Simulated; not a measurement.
# LiCuO2 (C2/m): one cell, many starting occupations (series 2), part 2 of 2

Task: map the metastable states of LiCuO2 (C2/m) by varying the start. Cell and atoms stay fixed.

DFT r²SCAN+U (U = 3 eV, J = 0.7 eV on Cu d), plane waves, PAW. The steps go on from the part before.

### 4 Random orbitals: single harmonics, first filling

File input.yaml:

```yaml
crystal:
  lattice:
    - [2.85290778, -1.34857274, 0.0]
    - [2.85290778, 1.34857274, 0.0]
    - [-2.70862248, 0.0, 4.80049446]
  atoms:
    - { symbol: Cu, position: [0.0, 0.0, 0.0], spin: 2.0 }
    - { symbol: Li, position: [0.0, 0.0, 0.5] }
    - { symbol: O, position: [0.42472295, 0.42472295, 0.7478558] }
    - { symbol: O, position: [0.57527705, 0.57527705, 0.2521442] }
basis:
  ecutwfc: 500
  ecutrho_ratio: 4
kpoints:
  mp_grid: { grid: [8, 8, 4] }
hamiltonian:
  xc: r2scan
  hubbard:
    sites:
      - { site: 0, l: d, u: 3.0, j: 0.7, starting_ns: [{ spin: up, occupation_matrix: s0up }, { spin: down, occupation_matrix: s0down }] }
    occupation_matrices:
      s0up:
        matrix:
          - [0.97, 0.0, 0.0, 0.0, 0.0]
          - [0.0, 0.97, 0.0, 0.0, 0.0]
          - [0.0, 0.0, 0.97, 0.0, 0.0]
          - [0.0, 0.0, 0.0, 0.97, 0.0]
          - [0.0, 0.0, 0.0, 0.0, 0.97]
      s0down:
        matrix:
          - [0.02, 0.0, 0.0, 0.0, 0.0]
          - [0.0, 0.97, 0.0, 0.0, 0.0]
          - [0.0, 0.0, 0.97, 0.0, 0.0]
          - [0.0, 0.0, 0.0, 0.97, 0.0]
          - [0.0, 0.0, 0.0, 0.0, 0.02]
    ns_hold: { iters: 12 }
scf:
  occupations: { method: gaussian, width: 0.05 }
  lower_state_search: "off"
  max_iter: 150
output:
  forces: true
  stress: true
  eigenvalues: true
  populations: true
  hubbard: { sites: [{ site: 0, l: d }] }
magnetization:
  spin_polarized: true
```

The typed matrices put 0.97 on the chosen orbitals and 0.02 on the others, and are held for 12 cycles.

Command:

```console
$ dft run input.yaml --threads 4 --pin off --max-ram 6144MiB --backend cpu --events-out ev --progress --plain --runs-dir out
```

The program printed, shortened:

```text
Warning: RAYON_NUM_THREADS=4 ignored (pool sized by the plan → 4); use --threads N
Cu: projections on atomic orbitals take those of the free atom [Ne] 3s2 3p6 3d10 4s1, of charge +0.00 (hamiltonian.pseudopotentials.projection_atoms); the dataset's partial waves leave at most 2.0e-6 of an orbital's norm unspanned inside its sphere
Li: projections on atomic orbitals take those of the free atom 1s2 2s1, of charge +0.00 (hamiltonian.pseudopotentials.projection_atoms); the dataset's partial waves leave at most 8.9e-11 of an orbital's norm unspanned inside its sphere
O: projections on atomic orbitals take those of the free atom [He] 2s2 2p4, of charge +0.00 (hamiltonian.pseudopotentials.projection_atoms); the dataset's partial waves leave at most 1.9e-8 of an orbital's norm unspanned inside its sphere
[...]
Pseudopotentials: kind: paw
Pseudopotential: Cu, paw, valence charge 19, recommended cutoff 500 eV (meta_gga), Cu.paw
Pseudopotential: Li, paw, valence charge 3, recommended cutoff 500 eV (meta_gga), Li.paw
[...]
WARN: the starting moments were not kept: the SCF closed with an absolute magnetisation of 8.2e-6 μB, where they sum to 2 μB in size (1 site). That is at most 0.1 of that sum. Measured as dr2_m measures the in/out step, that magnetisation stands 5.5e-11 eV from none, at or under the [...]
--- Band table (eV; the first three rows and the last of 156) ---
[... band rows left out ...]
[...]
Occupation matrices written to <dir>
--- Löwdin populations: 4 sites ---
  site symbol       q [e]    m [muB]
     0     Cu     17.7386    -0.0000
     1     Li      2.2722    -0.0000
     2      O      6.8972     0.0000
     3      O      6.8972     0.0000
  spilling = 0.005726 (of n_electrons = 34.000000)
--- Occupation matrices: 1 shell (run DFT+U table (all-electron-ortho-atomic); ε = 4.77e-4) ---
  Cu0 d_3D: site group C2h (2/m)
  Cu0 d_3D up     Tr n = 4.5967  λ = 0.631 0.977 0.995 0.996 0.997  [yz 0.95 Bg(1.00) | x2-y2 0.77 Ag(1.00) | z2 0.86 Ag(1.00) | 2× xy 0.48 Ag(0.50)]
  Cu0 d_3D dn     Tr n = 4.5967  λ = 0.631 0.977 0.995 0.996 0.997  [yz 0.95 Bg(1.00) | x2-y2 0.77 Ag(1.00) | z2 0.86 Ag(1.00) | 2× xy 0.48 Ag(0.50)]
  specified occupation → Cu0 d_3D up: matrix, ‖Δ‖_F = 0.3416, Tr Δ = +0.2533, displaced = 0.2119, d_λ = 0.3416; orbital distance = 0.0000
  specified occupation → Cu0 d_3D dn: matrix, ‖Δ‖_F = 1.4085, Tr Δ = -1.6467, displaced = 1.1498, d_λ = 1.1362; orbital distance = 1.9099
  Tr n, λ and their labels are of the run-group-symmetrised matrices; stabiliser: 8 of 8 elements of G0×{1,Θ} (closed), max defect 7.0e-6 at τ = 1.0e-4
```

Run time: 15 s. Hardware: 4 threads of Arm Neoverse V2, shared host; peak memory 0.61 GiB.

End state: a gap on the mesh of 0.87 eV, pressure 0.6 GPa, no moment over 0.05 μB in any sphere, largest force component 0.02 eV/Å, 4 symmetry operations imposed. The program reports that the typed filling wasn't kept.

How the shells are filled (orbitals counted by the eigenvalues of the occupation matrices):

```csv
shell,channel,electrons,over 0.8,0.2 to 0.8,under 0.2
Cu 3d (atom 1),up,4.60,4,1,0
Cu 3d (atom 1),down,4.60,4,1,0
```

### 5 Random orbitals: fully mixed, one electron more

Changes to input.yaml since step 4:

```diff
@@ -6,3 +6,3 @@
   atoms:
-    - { symbol: Cu, position: [0.0, 0.0, 0.0], spin: 2.0 }
+    - { symbol: Cu, position: [0.0, 0.0, 0.0], spin: 1.0 }
     - { symbol: Li, position: [0.0, 0.0, 0.5] }
@@ -30,8 +30,8 @@
         matrix:
-          - [0.02, 0.0, 0.0, 0.0, 0.0]
-          - [0.0, 0.97, 0.0, 0.0, 0.0]
-          - [0.0, 0.0, 0.97, 0.0, 0.0]
-          - [0.0, 0.0, 0.0, 0.97, 0.0]
-          - [0.0, 0.0, 0.0, 0.0, 0.02]
-    ns_hold: { iters: 12 }
+          - [0.96661, 0.02659, -0.0464, 0.00226, 0.01867]
+          - [0.02659, 0.76169, 0.36344, -0.01773, -0.14626]
+          - [-0.0464, 0.36344, 0.33591, 0.03093, 0.25518]
+          - [0.00226, -0.01773, 0.03093, 0.96849, -0.01245]
+          - [0.01867, -0.14626, 0.25518, -0.01245, 0.8673]
+    ns_hold: { iters: 5 }
 scf:
```

The typed matrices put 0.97 on the chosen orbitals and 0.02 on the others, and are held for 5 cycles.

Command:

```console
$ dft run input.yaml --threads 4 --pin off --max-ram 6144MiB --backend cpu --events-out ev --progress --plain --runs-dir out
```

The program printed, shortened:

```text
Warning: crystal.symmetry: narrowed to the stabiliser of the occupation matrices — unitary ops 4 → 2; lowered by the specified shell (site 0, l: d); largest admitted image defect 4.4e-16, smallest excluded 7.3e-1 — at a splitting's scale: the group the occupation matrices' own texture admits
Warning: RAYON_NUM_THREADS=4 ignored (pool sized by the plan → 4); use --threads N
Cu: projections on atomic orbitals take those of the free atom [Ne] 3s2 3p6 3d10 4s1, of charge +0.00 (hamiltonian.pseudopotentials.projection_atoms); the dataset's partial waves leave at most 2.0e-6 of an orbital's norm unspanned inside its sphere
Li: projections on atomic orbitals take those of the free atom 1s2 2s1, of charge +0.00 (hamiltonian.pseudopotentials.projection_atoms); the dataset's partial waves leave at most 8.9e-11 of an orbital's norm unspanned inside its sphere
O: projections on atomic orbitals take those of the free atom [He] 2s2 2p4, of charge +0.00 (hamiltonian.pseudopotentials.projection_atoms); the dataset's partial waves leave at most 1.9e-8 of an orbital's norm unspanned inside its sphere
[...]
Pseudopotentials: kind: paw
[...]
WARN: the starting moments were not kept: the SCF closed with an absolute magnetisation of 1.2e-5 μB, where they sum to 1 μB in size (1 site). That is at most 0.1 of that sum. Measured as dr2_m measures the in/out step, that magnetisation stands 1.1e-10 eV from none, at or under the [...]
        0.250236       0.000004      -0.156268
        0.000001       0.566820       0.000007
       -0.156266       0.000008       0.942045
  P = ⅓ Tr σ = 0.5864 GPa (5.864 kbar)
--- Band table (eV; the first three rows and the last of 264) ---
[... band rows left out ...]
[...]
Occupation matrices written to <dir>
--- Löwdin populations: 4 sites ---
  site symbol       q [e]    m [muB]
     0     Cu     17.7386    -0.0000
     1     Li      2.2722    -0.0000
     2      O      6.8972     0.0000
     3      O      6.8972     0.0000
  spilling = 0.005726 (of n_electrons = 34.000000)
--- Occupation matrices: 1 shell (run DFT+U table (all-electron-ortho-atomic); ε = 7.57e-4) ---
  Cu0 d_3D: site group C2h (2/m)
  Cu0 d_3D up     Tr n = 4.5967  λ = 0.631 0.977 0.995 0.996 0.997  [yz 0.95 Bg(1.00) | x2-y2 0.77 Ag(1.00) | z2 0.86 Ag(1.00) | 2× xy 0.48 Ag(0.50)]
  Cu0 d_3D dn     Tr n = 4.5967  λ = 0.631 0.977 0.995 0.996 0.997  [yz 0.95 Bg(1.00) | x2-y2 0.77 Ag(1.00) | z2 0.86 Ag(1.00) | 2× xy 0.48 Ag(0.50)]
  specified occupation → Cu0 d_3D up: matrix, ‖Δ‖_F = 0.3416, Tr Δ = +0.2533, displaced = 0.2119, d_λ = 0.3416; orbital distance = 0.0000
  specified occupation → Cu0 d_3D dn: matrix, ‖Δ‖_F = 0.8375, Tr Δ = -0.6967, displaced = 0.5279, d_λ = 0.6132; orbital distance = 0.9692
  Tr n, λ and their labels are of the run-group-symmetrised matrices; stabiliser: 8 of 8 elements of G0×{1,Θ} (closed), max defect 1.9e-5 at τ = 1.6e-4
```

Run time: 20 s. Hardware: 4 threads of Arm Neoverse V2, shared host; peak memory 0.71 GiB.

It ends with a gap on the mesh of 0.87 eV, pressure 0.6 GPa, no moment over 0.05 μB in any sphere, largest force component 0.02 eV/Å, 2 symmetry operations imposed. The program reports that the typed filling wasn't kept.

The shells' filling, with natural orbitals sorted by occupation:

```
         shell  channel  electrons  over 0.8  0.2 to 0.8  under 0.2
Cu 3d (atom 1)       up       4.60         4           1          0
Cu 3d (atom 1)     down       4.60         4           1          0
```

### 6 Random orbitals: drawn by pairs, first filling

Changes to input.yaml since step 5:

```diff
@@ -6,3 +6,3 @@
   atoms:
-    - { symbol: Cu, position: [0.0, 0.0, 0.0], spin: 1.0 }
+    - { symbol: Cu, position: [0.0, 0.0, 0.0], spin: 2.0 }
     - { symbol: Li, position: [0.0, 0.0, 0.5] }
@@ -30,8 +30,8 @@
         matrix:
-          - [0.96661, 0.02659, -0.0464, 0.00226, 0.01867]
-          - [0.02659, 0.76169, 0.36344, -0.01773, -0.14626]
-          - [-0.0464, 0.36344, 0.33591, 0.03093, 0.25518]
-          - [0.00226, -0.01773, 0.03093, 0.96849, -0.01245]
-          - [0.01867, -0.14626, 0.25518, -0.01245, 0.8673]
-    ns_hold: { iters: 5 }
+          - [0.02, 0.0, 0.0, 0.0, 0.0]
+          - [0.0, 0.73413, 0.0, 0.0, -0.41042]
+          - [0.0, 0.0, 0.97, 0.0, 0.0]
+          - [0.0, 0.0, 0.0, 0.97, 0.0]
+          - [0.0, -0.41042, 0.0, 0.0, 0.25587]
+    ns_hold: { iters: 12 }
 scf:
```

The typed matrices put 0.97 on the chosen orbitals and 0.02 on the others, and are held for 12 cycles.

Command:

```console
$ dft run input.yaml --threads 4 --pin off --max-ram 6144MiB --backend cpu --events-out ev --progress --plain --runs-dir out
```

The program printed, shortened:

```text
Warning: crystal.symmetry: narrowed to the stabiliser of the occupation matrices — unitary ops 4 → 2; lowered by the specified shell (site 0, l: d); largest admitted image defect 4.4e-16, smallest excluded 8.2e-1 — at a splitting's scale: the group the occupation matrices' own texture admits
Warning: RAYON_NUM_THREADS=4 ignored (pool sized by the plan → 4); use --threads N
Cu: projections on atomic orbitals take those of the free atom [Ne] 3s2 3p6 3d10 4s1, of charge +0.00 (hamiltonian.pseudopotentials.projection_atoms); the dataset's partial waves leave at most 2.0e-6 of an orbital's norm unspanned inside its sphere
Li: projections on atomic orbitals take those of the free atom 1s2 2s1, of charge +0.00 (hamiltonian.pseudopotentials.projection_atoms); the dataset's partial waves leave at most 8.9e-11 of an orbital's norm unspanned inside its sphere
O: projections on atomic orbitals take those of the free atom [He] 2s2 2p4, of charge +0.00 (hamiltonian.pseudopotentials.projection_atoms); the dataset's partial waves leave at most 1.9e-8 of an orbital's norm unspanned inside its sphere
[...]
Pseudopotentials: kind: paw
[...]
WARN: the starting moments were not kept: the SCF closed with an absolute magnetisation of 1.2e-5 μB, where they sum to 2 μB in size (1 site). That is at most 0.1 of that sum. Measured as dr2_m measures the in/out step, that magnetisation stands 1.3e-10 eV from none, at or under the [...]
        0.000003       0.566781      -0.000006
       -0.156268      -0.000007       0.942028
  P = ⅓ Tr σ = 0.5863 GPa (5.863 kbar)
--- Band table (eV; the first three rows and the last of 264) ---
[... band rows left out ...]
[...]
Occupation matrices written to <dir>
--- Löwdin populations: 4 sites ---
  site symbol       q [e]    m [muB]
     0     Cu     17.7386    -0.0000
     1     Li      2.2722    -0.0000
     2      O      6.8972     0.0000
     3      O      6.8972     0.0000
  spilling = 0.005726 (of n_electrons = 34.000000)
--- Occupation matrices: 1 shell (run DFT+U table (all-electron-ortho-atomic); ε = 3.97e-4) ---
  Cu0 d_3D: site group C2h (2/m)
  Cu0 d_3D up     Tr n = 4.5967  λ = 0.631 0.977 0.995 0.996 0.997  [yz 0.95 Bg(1.00) | x2-y2 0.77 Ag(1.00) | z2 0.86 Ag(1.00) | xy 0.95 Bg(1.00) | xz 0.90 Ag(1.00)]
  Cu0 d_3D dn     Tr n = 4.5967  λ = 0.631 0.977 0.995 0.996 0.997  [yz 0.95 Bg(1.00) | x2-y2 0.77 Ag(1.00) | z2 0.86 Ag(1.00) | xy 0.95 Bg(1.00) | xz 0.90 Ag(1.00)]
  specified occupation → Cu0 d_3D up: matrix, ‖Δ‖_F = 0.3416, Tr Δ = +0.2533, displaced = 0.2119, d_λ = 0.3416; orbital distance = 0.0000
  specified occupation → Cu0 d_3D dn: matrix, ‖Δ‖_F = 1.4111, Tr Δ = -1.6467, displaced = 1.1528, d_λ = 1.1362; orbital distance = 1.9032
  Tr n, λ and their labels are of the run-group-symmetrised matrices; stabiliser: 8 of 8 elements of G0×{1,Θ} (closed), max defect 1.0e-5 at τ = 8.4e-5
```

Wall time 24 s (4 threads of Arm Neoverse V2, shared host); peak memory 0.7 GiB.

Result: a gap on the mesh of 0.87 eV, pressure 0.6 GPa, no moment over 0.05 μB in any sphere, largest force component 0.02 eV/Å, 2 symmetry operations imposed. The program reports that the typed filling wasn't kept.

The shells' filling, with natural orbitals sorted by occupation:

```csv
shell,channel,electrons,over 0.8,0.2 to 0.8,under 0.2
Cu 3d (atom 1),up,4.60,4,1,0
Cu 3d (atom 1),down,4.60,4,1,0
```

### 7 Results

The summary covers parts 1 to 2.

Energies count from the lowest free state and have the smearing extrapolated to zero.

| start | energy (meV/atom) | gap (eV) | pressure (GPa) | largest moment (μB) | SCF cycles | time |
| --- | --- | --- | --- | --- | --- | --- |
| random orbitals: single harmonics, second filling | 0.0 | 0.87 | 0.6 | 0.00 | 34 | 14 s |
| random orbitals: drawn by pairs, first filling (earlier series) | 0.0 | 0.87 | 0.6 | 0.00 | 33 | 14 s |
| random orbitals: fully mixed, first filling | 0.0 | 0.87 | 0.6 | 0.00 | 43 | 31 s |
| random orbitals: drawn by pairs, first filling | 0.0 | 0.87 | 0.6 | 0.00 | 38 | 24 s |
| random orbitals: fully mixed, one electron more | 0.0 | 0.87 | 0.6 | 0.00 | 27 | 20 s |
| random orbitals: single harmonics, first filling | 0.0 | 0.87 | 0.6 | 0.00 | 35 | 15 s |

The 6 free runs end within about 1 meV/atom of each other. The lowest state found need not be the ground state, and the geometry wasn't relaxed for any of them.
